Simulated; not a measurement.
**Stress against strain in InP**

```
CELL_PARAMETERS angstrom
0.00000 2.85500 2.85500
2.85500 0.00000 2.85500
2.85500 2.85500 0.00000
ATOMIC_POSITIONS crystal
In 0.00000 0.00000 0.00000
P 0.50000 0.50000 0.50000
```

Atom numbers follow the list: In1, P2.

The cell comes from COD entry 1538565, which wasn't checked; take it as a given geometry.

No spin–orbit coupling, which matters for the heavy atoms here.

The calculation used an electronic-structure code, DFT, PBEsol, all-electron LAPW, scalar-relativistic.

Numerical set-up: a Γ-centred 11×11×11 k mesh, Fermi–Dirac smearing of 0.03 eV, basis error target 0.25 meV/atom, no spin polarisation.

The strain is applied along the Cartesian axes of the cell as listed (the other components stay zero). Fractional coordinates are held (clamped ions).

σ is the change of stress from the unstrained cell, whose pressure is -8.23 GPa (positive in compression); in σ tension is positive, so slopes are stress–strain coefficients at that pressure. In a metal the k mesh adds noise.

Only quantities that a quadratic follows smoothly over the whole series are listed; rougher ones are left out.

```tsv
εxx = εyy	σzz (GPa)	σxx (GPa)
-0.0300	-1.02	-4.12
-0.0200	-0.65	-2.49
-0.0100	-0.34	-1.15
0.0000	0.00	0.00
0.0100	0.29	0.98
0.0300	0.89	2.40
```

(1) Fit the series and read off the stiffness at zero strain.

(2) One run, at εxx = εyy = 0.0200, is withheld. Predict its row.

## Answers

(1) Least-squares fits y = p0 + p1 x + p2 x² to the rows give σzz (GPa): p1 = 31.6, p2 = -60; σxx (GPa): p1 = 108, p2 = -960. So 2 C12 = 32 GPa and C11 + C12 = 108 GPa.

(2) The fits give 0.60, 1.79; the run gave 0.56, 1.79.

Run times: 7 timed runs behind this (inputs of 2 atoms) took 21 to 33 s of wall time each (median 32 s), on one thread of Arm Neoverse V1. Launch command: `dft run input.yaml --threads 1 --pin off --max-ram 3072MiB --backend cpu --events-out ev --progress --plain --runs-dir out`. The hosts were shared, and the program was a development build.
